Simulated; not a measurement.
Crystal: VS2.

```
CELL_PARAMETERS angstrom
3.26967 0.00000 0.00000
-1.63483 2.83161 0.00000
0.00000 0.00000 5.93307
ATOMIC_POSITIONS crystal
V 0.00000 0.00000 0.00000
S 0.33333 0.66667 0.23938
S 0.66667 0.33333 0.76062
```

The cell is a database's computed one.

Base run:

| Property | Result |
| --- | --- |
| Program | unnamed code |
| Functional | revPBE |
| Potentials or basis | built-in PAW |
| Cutoff | 420 eV (not typed: the program's choice for these potentials) |
| k mesh | 9 × 9 × 5 |
| Occupations | fermi-dirac, width 0.05 eV |
| Spin | collinear spin, ferromagnetic start |
| Starting moments | [2.0, 0.0, 0.0] μB |

Its results: band gap on the k mesh none (metal or under the smearing width); pressure 1.5 GPa; net moment 0.74 μB per cell; site moments V +0.70; S -0.04 μB; largest force 0.222 eV/Å.

Q: The run is repeated on the same cell with these changes: functional from revPBE to RPBE. What comes out?

A: Band gap on the k mesh none (metal or under the smearing width); pressure 2.3 GPa; net moment 0.76 μB per cell; site moments V +0.71; S -0.05 μB; largest force 0.249 eV/Å.

Caveats: this functional lacks dispersion, which binds the layers, so the pressure and a relaxed spacing across them are unreliable; the PAW data sets come from PBE, with cores solved anew for the run's functional, which leaves a small shift of forces and pressure.

Wall times with 3 atoms in the input: revPBE band structure, 4.8 s; RPBE band structure, 4.9 s. They ran on 2 threads of AMD EPYC 9R14 (Zen 4). Launch command: `dft run input.yaml --threads 2 --pin off --max-ram 5632MiB --backend cpu --events-out ev --progress --plain --runs-dir out`. This isn't a like-for-like benchmark. The hosts were shared, so the times are rough. The program was a development build.
